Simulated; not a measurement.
Runs of the program on CSO. Symmetry: R3m, No. 160, trigonal system. The conventional cell has a = 6.588 Å, b = 6.588 Å, c = 6.071 Å, α = 90.00°, β = 90.00°, γ = 120.00°. S (site symmetry 3m) is surrounded by 1 C at 1.56 Å. O (site symmetry 3m) has 1 C at 1.18 Å as nearest neighbours. C (site symmetry 3m) has 1 O at 1.18 Å as nearest neighbours. The cell comes from a database or a generator and needn't be the stable form of this composition.

```csv
share of exact exchange,gap on the mesh (eV),pressure (GPa),largest force (eV/Å)
0,5.39,-1.7,1.59
0.15,6.54,-2.6,2.38
0.5,9.24,-4.6,(b)
0.35,8.08,-3.8,3.38
0.1,6.16,-2.3,(a)
```

Alike in all rows: task single point; level r2SCAN0 form with a typed share of exact exchange; potentials or basis built-in PAW; no spin polarisation; cell as given; k mesh 4 × 4 × 4; cutoff (eV) 500; smearing fermi-dirac 0.05 eV.

Fill in the values left out.

(a) 2.12; (b) 4.10.

Caveats: the PAW data sets come from PBE, with cores solved anew for the run's functional, which leaves a small shift of forces and pressure; forces of over 1 eV/Å show positions far from the minimum, so gaps and moduli don't describe the material at rest; the thresholds are loose for stress (some runs).

A k mesh can miss the band edges.

Timing: 5 timed runs behind this (inputs of 3 atoms) needed 1.6 to 20 s of wall time each (median 17 s), on 2 threads of Intel Xeon 6975P-C (Granite Rapids). Launch command: `dft run input.yaml --threads 2 --pin off --max-ram 5632MiB --backend cpu --events-out ev --progress --plain --runs-dir out`. The hosts were shared, and the program was a development build.
